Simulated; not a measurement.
Calculated electric field gradients for Cs3HSe2O8

The cell is a computed structure from the Materials Project (it need not be an observed phase), taken as it stands.

Space group C2/m (No. 12); a = 11.0885, b = 6.5125, c = 8.6807 Å, β = 111.82°.

```
site  Wyckoff  site symmetry       x       y       z
 Cs1       4i              m  0.8020  0.0000  0.3901
 Cs3       2a            2/m  0.0000  0.0000  0.0000
   H       2b            2/m  0.5000  0.0000  0.0000
  Se       4i              m  0.5711  0.0000  0.7659
  O7       4i              m  0.7129  0.0000  0.7424
  O9       4i              m  0.6030  0.0000  0.9779
 O11       8j              1  0.4851  0.7877  0.6907
```

One atom of each set is listed; the run and its k-mesh use a cell of 14 atoms with edges of 6.43, 6.43, 8.68 Å.

Computed with an electronic-structure code: DFT, PBE, plane waves and PAW, scalar-relativistic, 420 eV cutoff, Γ-centred 4×4×3 k-points, Fermi–Dirac smearing 0.02 eV.

V_zz is the principal component of the electric field gradient with the largest magnitude, η = (V_xx − V_yy)/V_zz and C_Q = eQV_zz/h.

Cs-133: I = 7/2, Q = -3.430 mb; H-2: I = 1, Q = 2.858 mb; O-17: I = 5/2, Q = -25.58 mb. Nuclear quadrupole moments: year-2017 set (Pyykkö).

```
site  atoms                                first shell  V_xx, V_yy, V_zz (10²¹ V/m²)     η  C_Q (MHz)
 Cs1      2                        10 O at 3.24–3.55 Å            -1.27, -2.45, 3.73  0.32     -0.309
 Cs3      1                        10 O at 3.14–3.48 Å            -0.30, -4.97, 5.27  0.88     -0.437
   H      1                  2 O at 1.23 Å, angle 180°            0.012, 0.34, -0.35  0.93     -0.024
  Se      2                         4 O at 1.66–1.74 Å            -2.56, -3.13, 5.69  0.10          –
  O7      2        1 Se at 1.66 Å; also 1 Cs at 3.14 Å           -8.74, -9.28, 18.01  0.03      -11.1
  O9      2  1 H at 1.23 Å, 1 Se at 1.74 Å, angle 109°          -3.88, -11.78, 15.65  0.50      -9.68
 O11      4   1 Se at 1.67 Å; also 4 Cs at 3.23–3.30 Å           -8.59, -9.12, 17.70  0.03      -11.0
```

At O7 and O11 V_zz points along its bond to Se (within 1°) in each case. At O9 V_zz points along the longer of its two bonds, to Se (within 8°).

Se has no stable isotope with a ground-state quadrupole moment in the table, so no C_Q is given.

The largest force is 0.3 eV/Å, so the atoms aren't at the calculated equilibrium and relaxing them would move these values. Without spin–orbit coupling (the program notes it for Cs) the gradients can shift by some per cent, and by up to a factor of two, as the program warns. Where η is near 1 the sign of V_zz means little.

The run took 31 s of wall time (31 s of CPU time) and 0.7 GiB at its peak, on 1 thread of Arm Neoverse V2 (aarch64; 8 cores open to the job, memory cap 2.5 GiB, no GPU), a shared host with a load of 0.5 a core.
